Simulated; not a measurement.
A surface is cut from this relaxed crystal of SrCd2Sb2:

```
CELL_PARAMETERS angstrom
4.70097 0.00000 0.00000
-2.35048 4.07116 0.00000
0.00000 0.00000 7.73462
ATOMIC_POSITIONS crystal
Sr 0.00000 0.00000 0.00000
Cd 0.33333 0.66667 0.63178
Cd 0.66667 0.33333 0.36822
Sb 0.33333 0.66667 0.24939
Sb 0.66667 0.33333 0.75061
```

Miller indices refer to the conventional cell of P-3m1 (No. 164), a = 4.701 Å, b = 4.701 Å, c = 7.735 Å, α = 90.00°, β = 90.00°, γ = 120.00°.

Method: DFT PBEsol, scalar-relativistic, plane waves, PAW. Cutoff 420 eV, Gaussian smearing of 0.10 eV, no spin polarisation. A dipole correction acts along the normal.

The slab isn't stoichiometric, so its surface energy depends on the chemical potentials; it is given with the excess atoms taken from the element's standard state, a limit at which the compound may itself be unstable, so the figure can be too low.

A relaxed slab with low-index faces, about a nanometre thick, has these properties:

```yaml
Surface_energy_with_the_excess_atoms_taken_from_the_elements: 0.41 J/m²
Work_function: 2.73 eV
```

Question: Which low-index plane was cut, and which atoms end it?

Answer: The (100) plane, with Sr in the top plane and Sr in the bottom one as cut, before relaxation. The planes from bottom to top: Sr, CdSb, CdSb, Sr, CdSb, CdSb, Sr.

Cost: 4 runs of about 16 core-minutes in all, on Intel Xeon Platinum 8488C (Sapphire Rapids) (shared hosts).